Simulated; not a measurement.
# Ca3BiN: a tetragonal deformation path

One table from this session's results is given with a row withheld; the runs are named, their logs left out.

Program: an electronic-structure code. Level of theory: DFT PBEsol, scalar-relativistic, plane waves, PAW. These are calculated values, not measurements.

### The structure to begin with

It takes space group Pm-3m (No. 221, cubic). The conventional cell has a = 4.888 Å, b = 4.888 Å, c = 4.888 Å, α = 90.00°, β = 90.00°, γ = 90.00°. Around Ca (site symmetry 4/mmm) lie 2 N at 2.44 Å. Bi (site symmetry m-3m) has 12 Ca at 3.46 Å as nearest neighbours. N (site symmetry m-3m) has 6 Ca at 2.44 Å as nearest neighbours.

Structure file:

```cif
data_structure
_symmetry_space_group_name_H-M 'Pm-3m'
_symmetry_Int_Tables_number 221
_cell_length_a 4.8884
_cell_length_b 4.8884
_cell_length_c 4.8884
_cell_angle_alpha 90.000
_cell_angle_beta 90.000
_cell_angle_gamma 90.000
_cell_volume 116.82
loop_
_atom_site_label
_atom_site_type_symbol
_atom_site_symmetry_multiplicity
_atom_site_Wyckoff_symbol
_atom_site_fract_x
_atom_site_fract_y
_atom_site_fract_z
_atom_site_occupancy
Ca1 Ca 3 c 0.00000 0.50000 0.50000 1
Bi1 Bi 1 a 0.00000 0.00000 0.00000 1
N1 N 1 b 0.50000 0.50000 0.50000 1
```

The structure comes from the Crystallography Open Database.

Set-up of the first run:

File input.yaml:

```yaml
crystal:
  lattice:
    - [4.8884, 0.0, 0.0]
    - [0.0, 4.8884, 0.0]
    - [0.0, 0.0, 4.8884]
  atoms:
    - { symbol: Ca, position: [0.0, 0.5, 0.5] }
    - { symbol: Ca, position: [0.5, 0.0, 0.5] }
    - { symbol: Ca, position: [0.5, 0.5, 0.0] }
    - { symbol: Bi, position: [0.0, 0.0, 0.0] }
    - { symbol: "N", position: [0.5, 0.5, 0.5] }
basis:
  ecutwfc: 420
kpoints:
  mp_grid: { grid: [4, 4, 4] }
hamiltonian:
  xc: pbesol
scf:
  occupations: { method: gaussian, width: 0.1 }
output:
  forces: true
  stress: true
  eigenvalues: true
```

Started as:

```sh
$ dft run input.yaml --threads 1 --pin off --max-ram 1228MiB --backend cpu --events-out ev --progress --plain --runs-dir out
```

Among the steps run: Quick check of gap, pressure and forces; The undisturbed cell; ρ = 0.707; Point ρ = 1.414; Point ρ = 0.850; Point ρ = 1.200; ρ = 0.780.

One of the session's tables, all rows but one given; the rest of the session is left out.

Collected from the runs (energy zero: the undisturbed cell):

| ρ | ΔE (meV/atom) | pressure (GPa) |
| --- | --- | --- |
| 0.707 | 654.2 | 7.2 |
| 0.780 | ? | ? |
| 0.850 | 132.0 | 0.7 |
| 1.000 | 0.0 | -1.5 |
| 1.200 | 131.3 | 1.0 |
| 1.414 | 453.8 | 7.5 |

Q: Estimate the row for ρ = 0.780 from the others.

Worked estimate for «ΔE (meV/atom)». A straight line through the neighbours (0.707, 654.2) and (0.850, 132.0) gives 654.2 + (132.0 − 654.2) × (0.780 − 0.707) / (0.850 − 0.707) = 387.6; a parabola fitted to 3 rows on both sides gives 339.3.

**Answer.** ΔE (meV/atom): 330.8; pressure (GPa): 3.7. In «ΔE (meV/atom)» the line misses by +56.8 and the parabola by +8.5.

Run times: 7 of the runs behind this (PBEsol single point; inputs of 5 atoms) took 3 to 22 s of wall time each (median 18 s), on one thread (processor not recorded). The program was a development build.
